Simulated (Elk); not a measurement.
Deep levels in NdN

```yaml
crystal:
  lattice:
    - [0.00000, 2.56600, 2.56600]
    - [2.56600, 0.00000, 2.56600]
    - [2.56600, 2.56600, 0.00000]
  atoms:
    - { symbol: Nd, position: [0.50000, 0.50000, 0.50000] }
    - { symbol: N, position: [0.00000, 0.00000, 0.00000] }
```

Atom numbers follow the list: Nd1, N2.

The cell comes from COD entry 1537963, which wasn't checked; take it as a given geometry.

Semilocal functionals without a Hubbard term describe localised f shells poorly; where the shell is localised, the real material differs.

Runs of this kind can end on a higher state of the open shell or of the magnetic order, so this needn't be the ground state of the method.

The calculation used DFT, PBE, all-electron APW+lo, Dirac cores, scalar-relativistic bands in Elk 11.2.3 with local patches.

Numerical set-up: a Γ-centred 10×10×10 k mesh, Fermi–Dirac smearing of 0.0272 eV, R·Kmax = 8 on the mean sphere radius, lmax = 10, spin-polarised from start moments Nd1 up, ending with a cell moment of 3.00 μB; no run of a second program bears this one out, and levels, gaps and moments can depend on Elk's basis and start.

Levels are Kohn–Sham eigenvalues in eV below the Fermi level. Cores are solved by the Dirac equation on point nuclei, without Breit or QED terms; the bands are scalar-relativistic. These are initial-state values: measured binding energies are usually larger (except deep s levels of the heaviest atoms), while splittings and shifts carry over better.

N2 (sphere radius 1.74 bohr, 6.24 e inside): 1s 375.49

**Question.** List the core levels of Nd1.

**Answer.** 1s 43361.4, 2s 7008.9, 2p1/2 6630.2, 2p3/2 6110.2, 3s 1520.06, 3p1/2 1358.47, 3p3/2 1254.66, 3d3/2 973.43, 3d5/2 951.00, 4s 301.07, 4p1/2 240.03, 4p3/2 217.41, 4d3/2 117.07, 4d5/2 113.05.

**Question.** What are the spin–orbit splittings of the core shells of Nd1?

**Answer.** 2p 520.0 eV, 3p 103.8 eV, 3d 22.4 eV, 4p 22.6 eV, 4d 4.0 eV.

Timing: the Elk run behind this (2 atoms in its input) took 2.4 min (wall time) on one thread (processor not recorded). The command was `OMP_NUM_THREADS=1 elk`.
